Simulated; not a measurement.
Crystal: CrCl3.

```
CELL_PARAMETERS angstrom
2.99806 1.73093 5.96174
-2.99806 1.73093 5.96174
0.00000 -3.46186 5.96174
ATOMIC_POSITIONS crystal
Cr 0.33347 0.33347 0.33347
Cr 0.66653 0.66653 0.66653
Cl 0.92562 0.28101 0.56935
Cl 0.43065 0.07438 0.71899
Cl 0.07438 0.71899 0.43065
Cl 0.28101 0.56935 0.92562
Cl 0.71899 0.43065 0.07438
Cl 0.56935 0.92562 0.28101
```

The cell is a database's computed one.

Base run:

| Item | Value |
| --- | --- |
| Program | unnamed code |
| Functional | PBEsol |
| Potentials or basis | built-in PAW |
| Cutoff | 420 eV |
| Density cutoff | 1680 eV |
| k mesh | 6 × 6 × 6 |
| Occupations | fermi-dirac, width 0.05 eV |
| Spin | collinear spin, ferromagnetic start |
| Starting moments | [3.0, 3.0, 0.0, 0.0, 0.0, 0.0, 0.0, 0.0] μB |
| Hubbard terms | Cr d U = 2 eV |

Its results: band gap on the k mesh 2.07 eV, indirect (least direct gap 2.14 eV); pressure -0.9 GPa; net moment 6.00 μB per cell; site moments Cr +2.75; Cl -0.04 μB; largest force 0.168 eV/Å.

Q: After a change of settings the same cell gave: band gap on the k mesh 2.29 eV, indirect (least direct gap 2.33 eV); pressure 0.2 GPa; net moment 6.00 μB per cell; site moments Cr +2.85; Cl -0.08 μB; largest force 0.016 eV/Å. Which change was it?
A. hubbard terms from Cr d U = 2 eV to Cr d U = 4 eV
B. hubbard terms from Cr d U = 2 eV to Cr d U = 6 eV
C. hubbard terms from Cr d U = 2 eV to none; hubbard projectors from ortho-atomic (the default) to none

A: A.

Caveats: the magnetic or orbital state may not be the lowest; only a ferromagnetic start was run, and an antiferromagnetic order may lie lower in energy; the PAW data sets come from PBE, with cores solved anew for the run's functional, which leaves a small shift of forces and pressure; the density of states is complete only up to the lowest level of the last band computed.

Not every run made on this cell is shown here.

Timing: 8 timed runs behind this (inputs of 8 atoms) needed 52 to 83 s of wall time each (median 60 s), on 4 threads of Arm Neoverse V2. Launch command: `dft run input.yaml --threads 4 --pin off --max-ram 11264MiB --backend cpu --events-out ev --progress --plain --runs-dir out`. The hosts were shared, so the times are rough. The program was a development build.
